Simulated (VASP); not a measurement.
# TiBe12 (P6/mmm) in VASP: settings compared

The runs below take TiBe12 through electric field gradients, with LDA, r2SCAN.

Everything below comes from runs of VASP 6.6.1. Logs are shortened: lines on timing, memory, paths and dates and some standing lists are left out, and cuts for length are marked.

## 1. Starting point

It takes space group P6/mmm (No. 191, hexagonal). Conventional cell: a = 4.229 Å, b = 4.229 Å, c = 7.329 Å, α = 90.00°, β = 90.00°, γ = 120.00°. Ti (site symmetry 6/mmm) has 20 Be at 2.44 to 2.75 Å as nearest neighbours. Be (site symmetry -6m2) has 9 Be at 2.14 to 2.44 Å and 3 Ti at 2.44 Å as nearest neighbours. Around Be (site symmetry -6m2) lie 9 Be at 2.26 to 2.44 Å. Be (site symmetry 6mm) is surrounded by 7 Be at 2.24 to 2.25 Å and 1 Ti at 2.55 Å. Be (site symmetry 2mm) is surrounded by 10 Be at 2.11 to 2.26 Å.

The cell comes from a database or a generator and needn't be the stable form of this composition.

## 2. Electric field gradients, LDA

Contents of INCAR:

```
  ALGO = Normal
  EDIFF = 1E-8
  ENCUT = 520
  ISIF = 2
  ISMEAR = -1
  LASPH = True
  LCHARG = False
  LEFG = True
  LREAL = False
  LWAVE = False
  NBANDS = 30
  NELM = 60
  PREC = Accurate
  SIGMA = 0.05
```

Contents of KPOINTS:

```
k-points
0
Gamma
  9 9 5
```

Contents of POSCAR:

```
TiBe12
1.0
    4.2287859553      0.0000000000      0.0000000000
   -2.1143929777      3.6622360645      0.0000000000
    0.0000000000      0.0000000000      7.3291490000
Ti Be
1 12
Direct
    0.0000000000      0.0000000000      0.0000000000
    0.6666666667      0.3333333333      0.0000000000
    0.3333333333      0.6666666667      0.0000000000
    0.6666666667      0.3333333333      0.5000000000
    0.3333333333      0.6666666667      0.5000000000
    0.0000000000      0.0000000000      0.3474940000
    0.0000000000      0.0000000000      0.6525060000
    0.0000000000      0.5000000000      0.2405560000
    0.5000000000      0.0000000000      0.2405560000
    0.5000000000      0.5000000000      0.2405560000
    0.0000000000      0.5000000000      0.7594440000
    0.5000000000      0.0000000000      0.7594440000
    0.5000000000      0.5000000000      0.7594440000
```

Potentials or basis: VASP PAW LDA potentials, release 64 (Ti_sv, Be).

Run with:

```
cat potpaw_LDA.64/Ti_sv/POTCAR potpaw_LDA.64/Be/POTCAR > POTCAR
mpirun -np 1 vasp_std > vasp.out
```

OUTCAR:

```text
EDIFF = 1E-8
   ENCUT = 520
   ISIF = 2
   ISMEAR = -1
   LASPH = True
   LREAL = False
   NELM = 60
   PREC = Accurate

 ion  position               nearest neighbor table
   1  0.000  0.000  0.000-   2 2.44   3 2.44   2 2.44   3 2.44   2 2.44   3 2.44   6 2.55   7 2.55

   2  0.667  0.333  0.000-   8 2.14  11 2.14   9 2.14  12 2.14  10 2.14  13 2.14   1 2.44   1 2.44
                             1 2.44
   3  0.333  0.667  0.000-   8 2.14  11 2.14   9 2.14  12 2.14  10 2.14  13 2.14   1 2.44   1 2.44
                             1 2.44
   4  0.667  0.333  0.500-   8 2.26  11 2.26   9 2.26  12 2.26  10 2.26  13 2.26
   5  0.333  0.667  0.500-   8 2.26  11 2.26   9 2.26  12 2.26  10 2.26  13 2.26
   6  0.000  0.000  0.347-   7 2.24   9 2.25   9 2.25  10 2.25  10 2.25   8 2.25   8 2.25   1 2.55

   7  0.000  0.000  0.653-   6 2.24  12 2.25  12 2.25  13 2.25  13 2.25  11 2.25  11 2.25   1 2.55

   8  0.000  0.500  0.241-  10 2.11  10 2.11   9 2.11   9 2.11   2 2.14   3 2.14   6 2.25   6 2.25
                             4 2.26   5 2.26
   9  0.500  0.000  0.241-   8 2.11   8 2.11  10 2.11  10 2.11   2 2.14   3 2.14   6 2.25   6 2.25
                             4 2.26   5 2.26
  10  0.500  0.500  0.241-   8 2.11   8 2.11   9 2.11   9 2.11   2 2.14   3 2.14   6 2.25   6 2.25
                             4 2.26   5 2.26
  11  0.000  0.500  0.759-  13 2.11  13 2.11  12 2.11  12 2.11   2 2.14   3 2.14   7 2.25   7 2.25
                             4 2.26   5 2.26
  12  0.500  0.000  0.759-  11 2.11  11 2.11  13 2.11  13 2.11   2 2.14   3 2.14   7 2.25   7 2.25
                             4 2.26   5 2.26
  13  0.500  0.500  0.759-  11 2.11  11 2.11  12 2.11  12 2.11   2 2.14   3 2.14   7 2.25   7 2.25
                             4 2.26   5 2.26

  LATTYP: Found a hexagonal cell.
 ALAT       =     4.2287859553
 C/A-ratio  =     1.7331567683

  Lattice vectors:

 A1 = (   4.2287859553,   0.0000000000,   0.0000000000)
 A2 = (  -2.1143929777,   3.6622360645,   0.0000000000)
 A3 = (   0.0000000000,   0.0000000000,   7.3291490000)

Analysis of symmetry for initial positions (statically):
=====================================================================
 Subroutine PRICEL returns:
 Original cell was already a primitive cell.

 Routine SETGRP: Setting up the symmetry group for a
 hexagonal supercell.

 Subroutine GETGRP returns: Found 24 space group operations
 (whereof 24 operations were pure point group operations)
 out of a pool of 24 trial point group operations.

The static configuration has the point symmetry D_6h.

Analysis of symmetry for dynamics (positions and initial velocities):
[... 1004 lines left out ...]
      0.00000      0.00000      0.00000         0.000000     -0.000000      0.000000
      2.11439      1.22075      0.00000        -0.000000      0.000000      0.000000
     -0.00000      2.44149      0.00000         0.000000     -0.000000      0.000000
      2.11439      1.22075      3.66457        -0.000000     -0.000000      0.000000
     -0.00000      2.44149      3.66457         0.000000     -0.000000      0.000000
      0.00000      0.00000      2.54684        -0.000000     -0.000000     -0.184608
      0.00000      0.00000      4.78231        -0.000000     -0.000000      0.184608
     -1.05720      1.83112      1.76307         0.000000     -0.000000     -0.046292
      2.11439      0.00000      1.76307         0.000000     -0.000000     -0.046292
      1.05720      1.83112      1.76307         0.000000     -0.000000     -0.046292
     -1.05720      1.83112      5.56608        -0.000000     -0.000000      0.046292
      2.11439      0.00000      5.56608         0.000000      0.000000      0.046292
      1.05720      1.83112      5.56608         0.000000     -0.000000      0.046292
 -----------------------------------------------------------------------------------
    total drift:                                0.000000     -0.000000     -0.000000

  FREE ENERGIE OF THE ION-ELECTRON SYSTEM (eV)
  ---------------------------------------------------
  free  energy   TOTEN  =       -59.7587293943 eV

  energy  without entropy=      -59.7218073694  energy(sigma->0) =      -59.74026838

 Electric field gradients (V/A^2)
---------------------------------------------------------------------
 ion       V_xx      V_yy      V_zz      V_xy      V_xz      V_yz
---------------------------------------------------------------------
   1      -1.137    -1.135     2.273     0.002    -0.000     0.000
   2       0.509     0.509    -1.018     0.000     0.000    -0.000
   3       0.509     0.509    -1.018     0.000     0.000    -0.000
   4       1.652     1.652    -3.304     0.000    -0.000     0.000
   5       1.652     1.652    -3.304     0.000     0.000    -0.000
   6       0.165     0.165    -0.329    -0.000    -0.000    -0.000
   7       0.165     0.165    -0.329    -0.000    -0.000     0.000
   8      -1.084    -0.816     1.901    -0.232    -0.000     0.000
   9      -0.683    -1.218     1.901    -0.000     0.000    -0.000
  10      -1.084    -0.816     1.901     0.232     0.000     0.000
  11      -1.084    -0.816     1.901    -0.232     0.000    -0.000
  12      -0.683    -1.218     1.901    -0.000    -0.000     0.000
  13      -1.084    -0.816     1.901     0.232    -0.000    -0.000
---------------------------------------------------------------------

 Electric field gradients after diagonalization (V/A^2)
 (convention: |V_zz| > |V_xx| > |V_yy|)
----------------------------------------------------------------------
 ion       V_xx      V_yy      V_zz     asymmetry (V_yy - V_xx)/ V_zz
----------------------------------------------------------------------
   1      -1.138    -1.135     2.273       0.002
   2       0.509     0.509    -1.018       0.000
   3       0.509     0.509    -1.018       0.000
   4       1.652     1.652    -3.304       0.000
   5       1.652     1.652    -3.304       0.000
   6       0.165     0.165    -0.329       0.000
   7       0.165     0.165    -0.329       0.000
   8      -1.218    -0.683     1.901       0.282
   9      -1.218    -0.683     1.901       0.282
  10      -1.218    -0.683     1.901       0.282
  11      -1.218    -0.683     1.901       0.282
  12      -1.218    -0.683     1.901       0.282
  13      -1.218    -0.683     1.901       0.282
----------------------------------------------------------------------

           NMR quadrupolar parameters

 Cq : quadrupolar parameter    Cq=e*Q*V_zz/h
 eta: asymmetry parameters     (V_yy - V_xx)/ V_zz
 Q  : nuclear electric quadrupole moment in mb (millibarn)
----------------------------------------------------------------------
 ion       Cq(MHz)       eta       Q (mb)
----------------------------------------------------------------------
   1       0.005       0.002       1.000
   2      -0.002       0.000       1.000
   3      -0.002       0.000       1.000
   4      -0.008       0.000       1.000
   5      -0.008       0.000       1.000
   6      -0.001       0.000       1.000
   7      -0.001       0.000       1.000
   8       0.005       0.282       1.000
   9       0.005       0.282       1.000
  10       0.005       0.282       1.000
  11       0.005       0.282       1.000
  12       0.005       0.282       1.000
  13       0.005       0.282       1.000
----------------------------------------------------------------------
```

Wall time 74 s (1 thread of Intel Xeon 6975P-C (Granite Rapids), shared host); peak memory 0.25 GiB.

Results:

```yaml
Free_energy: -59.7587 eV
Pressure: -5.6 GPa
Largest_force: 0.185 eV/Å
Band_gap_on_the_k_mesh: none (metal or under the smearing width)
```

Forces on the atoms (eV/Å):
```
Ti   0.000  0.000  0.000
Be   0.000  0.000  0.000
Be   0.000  0.000  0.000
Be   0.000  0.000  0.000
Be   0.000  0.000  0.000
Be   0.000  0.000 -0.185
Be   0.000  0.000  0.185
Be   0.000  0.000 -0.046
Be   0.000  0.000 -0.046
Be   0.000  0.000 -0.046
Be   0.000  0.000  0.046
Be   0.000  0.000  0.046
Be   0.000  0.000  0.046
```

Levels at points of the mesh, in eV from the Fermi level:
```csv
k point,band 14,band 15,band 16,band 17,band 18,band 19,band 20,band 21,band 22,band 23
"(0.00, 0.00, 0.00)",-2.54,-2.06,-2.06,-1.69,-0.65,-0.65,1.49,2.53,2.53,2.68
```

Electric field gradients, principal values (V/Å²):
| atom | Vxx | Vyy | Vzz |
| --- | --- | --- | --- |
| 1 Ti | -1.135 | -1.138 | 2.273 |
| 2 Be | 0.509 | 0.509 | -1.018 |
| 3 Be | 0.509 | 0.509 | -1.018 |
| 4 Be | 1.652 | 1.652 | -3.304 |
| 5 Be | 1.652 | 1.652 | -3.304 |
| 6 Be | 0.165 | 0.165 | -0.329 |
| 7 Be | 0.165 | 0.165 | -0.329 |
| 8 Be | -0.683 | -1.218 | 1.901 |
| 9 Be | -0.683 | -1.218 | 1.901 |
| 10 Be | -0.683 | -1.218 | 1.901 |
| 11 Be | -0.683 | -1.218 | 1.901 |
| 12 Be | -0.683 | -1.218 | 1.901 |
| 13 Be | -0.683 | -1.218 | 1.901 |

## 3. Electric field gradients, r2SCAN

POSCAR is that of step 2.

Contents of INCAR.step1:

```
PREC = Accurate ; ENCUT = 520
ISMEAR = -1 ; SIGMA = 0.05
LREAL = False ; LASPH = True
NELM = 80 ; NBANDS = 30
GGA = PE ; ALGO = Normal
EDIFF = 1E-4 ; LWAVE = True
LCHARG = False
```

Contents of INCAR.step2:

```
PREC = Accurate ; ENCUT = 520
EDIFF = 1E-8 ; ISMEAR = -1
SIGMA = 0.05 ; LREAL = False
LASPH = True ; NELM = 80
ALGO = Normal ; ISIF = 2
LWAVE = False ; LCHARG = False
METAGGA = R2SCAN ; LMIXTAU = True
LEFG = True ; NBANDS = 30
ISTART = 1
```

Contents of KPOINTS:

```
regular mesh
0
Gamma
  9 9 5
```

Potentials or basis: VASP PAW PBE potentials, release 64 (Ti_sv, Be).

Run with:

```
cat potpaw_PBE.64/Ti_sv/POTCAR potpaw_PBE.64/Be/POTCAR > POTCAR
cp INCAR.step1 INCAR
mpirun -np 1 vasp_std > vasp.out
cp INCAR.step2 INCAR
mpirun -np 1 vasp_std > vasp.out
```

OUTCAR:

```text
PREC = Accurate
   ENCUT = 520
   EDIFF = 1E-8
   ISMEAR = -1
   LREAL = False
   LASPH = True
   NELM = 80
   ISIF = 2
   METAGGA = R2SCAN
   ISTART = 1

 ion  position               nearest neighbor table
   1  0.000  0.000  0.000-   2 2.44   3 2.44   2 2.44   3 2.44   2 2.44   3 2.44   6 2.55   7 2.55

   2  0.667  0.333  0.000-   8 2.14  11 2.14   9 2.14  12 2.14  10 2.14  13 2.14   1 2.44   1 2.44
                             1 2.44
   3  0.333  0.667  0.000-   8 2.14  11 2.14   9 2.14  12 2.14  10 2.14  13 2.14   1 2.44   1 2.44
                             1 2.44
   4  0.667  0.333  0.500-   8 2.26  11 2.26   9 2.26  12 2.26  10 2.26  13 2.26
   5  0.333  0.667  0.500-   8 2.26  11 2.26   9 2.26  12 2.26  10 2.26  13 2.26
   6  0.000  0.000  0.347-   7 2.24   9 2.25   9 2.25  10 2.25  10 2.25   8 2.25   8 2.25   1 2.55

   7  0.000  0.000  0.653-   6 2.24  12 2.25  12 2.25  13 2.25  13 2.25  11 2.25  11 2.25   1 2.55

   8  0.000  0.500  0.241-  10 2.11  10 2.11   9 2.11   9 2.11   2 2.14   3 2.14   6 2.25   6 2.25
                             4 2.26   5 2.26
   9  0.500  0.000  0.241-   8 2.11   8 2.11  10 2.11  10 2.11   2 2.14   3 2.14   6 2.25   6 2.25
                             4 2.26   5 2.26
  10  0.500  0.500  0.241-   8 2.11   8 2.11   9 2.11   9 2.11   2 2.14   3 2.14   6 2.25   6 2.25
                             4 2.26   5 2.26
  11  0.000  0.500  0.759-  13 2.11  13 2.11  12 2.11  12 2.11   2 2.14   3 2.14   7 2.25   7 2.25
                             4 2.26   5 2.26
  12  0.500  0.000  0.759-  11 2.11  11 2.11  13 2.11  13 2.11   2 2.14   3 2.14   7 2.25   7 2.25
                             4 2.26   5 2.26
  13  0.500  0.500  0.759-  11 2.11  11 2.11  12 2.11  12 2.11   2 2.14   3 2.14   7 2.25   7 2.25
[... 1068 lines left out ...]
  12      -0.741    -0.981     1.723    -0.000    -0.000     0.000
  13      -0.921    -0.801     1.723     0.104    -0.000    -0.000
---------------------------------------------------------------------

 Electric field gradients after diagonalization (V/A^2)
 (convention: |V_zz| > |V_xx| > |V_yy|)
----------------------------------------------------------------------
 ion       V_xx      V_yy      V_zz     asymmetry (V_yy - V_xx)/ V_zz
----------------------------------------------------------------------
   1      -0.270    -0.266     0.536       0.007
   2       0.463     0.463    -0.926       0.000
   3       0.463     0.463    -0.926       0.000
   4       1.476     1.476    -2.952       0.000
   5       1.476     1.476    -2.952       0.000
   6       0.034     0.034    -0.068       0.001
   7       0.034     0.034    -0.068       0.001
   8      -0.981    -0.741     1.723       0.139
   9      -0.981    -0.741     1.723       0.139
  10      -0.981    -0.741     1.723       0.139
  11      -0.981    -0.741     1.723       0.139
  12      -0.981    -0.741     1.723       0.139
  13      -0.981    -0.741     1.723       0.139
----------------------------------------------------------------------

           NMR quadrupolar parameters

 Cq : quadrupolar parameter    Cq=e*Q*V_zz/h
 eta: asymmetry parameters     (V_yy - V_xx)/ V_zz
 Q  : nuclear electric quadrupole moment in mb (millibarn)
----------------------------------------------------------------------
 ion       Cq(MHz)       eta       Q (mb)
----------------------------------------------------------------------
   1       0.001       0.007       1.000
   2      -0.002       0.000       1.000
   3      -0.002       0.000       1.000
   4      -0.007       0.000       1.000
   5      -0.007       0.000       1.000
   6      -0.000       0.001       1.000
   7      -0.000       0.001       1.000
   8       0.004       0.139       1.000
   9       0.004       0.139       1.000
  10       0.004       0.139       1.000
  11       0.004       0.139       1.000
  12       0.004       0.139       1.000
  13       0.004       0.139       1.000
----------------------------------------------------------------------
```

It took 4.3 min on 1 thread of Intel Xeon 6975P-C (Granite Rapids), shared host; peak memory 0.3 GiB.

Results:

| Item | Value |
| --- | --- |
| Free energy | -65.9296 eV |
| Pressure | 0.1 GPa |
| Largest force | 0.061 eV/Å |
| Band gap on the k mesh | none (metal or under the smearing width) |

Forces in eV/Å, atoms in the order of the input:
```
Ti   0.000  0.000  0.000
Be   0.000  0.000  0.000
Be   0.000  0.000  0.000
Be   0.000  0.000  0.000
Be   0.000  0.000  0.000
Be   0.000  0.000 -0.061
Be   0.000  0.000  0.061
Be   0.000  0.000 -0.037
Be   0.000  0.000 -0.037
Be   0.000  0.000 -0.037
Be   0.000  0.000  0.037
Be   0.000  0.000  0.037
Be   0.000  0.000  0.037
```

Electric field gradients, principal values (V/Å²):
| atom | Vxx | Vyy | Vzz |
| --- | --- | --- | --- |
| 1 Ti | -0.266 | -0.270 | 0.536 |
| 2 Be | 0.463 | 0.463 | -0.926 |
| 3 Be | 0.463 | 0.463 | -0.926 |
| 4 Be | 1.476 | 1.476 | -2.952 |
| 5 Be | 1.476 | 1.476 | -2.952 |
| 6 Be | 0.034 | 0.034 | -0.068 |
| 7 Be | 0.034 | 0.034 | -0.068 |
| 8 Be | -0.741 | -0.981 | 1.723 |
| 9 Be | -0.741 | -0.981 | 1.723 |
| 10 Be | -0.741 | -0.981 | 1.723 |
| 11 Be | -0.741 | -0.981 | 1.723 |
| 12 Be | -0.741 | -0.981 | 1.723 |
| 13 Be | -0.741 | -0.981 | 1.723 |

Caveat: the PAW data sets were made with another functional, which shifts forces and pressure a little.
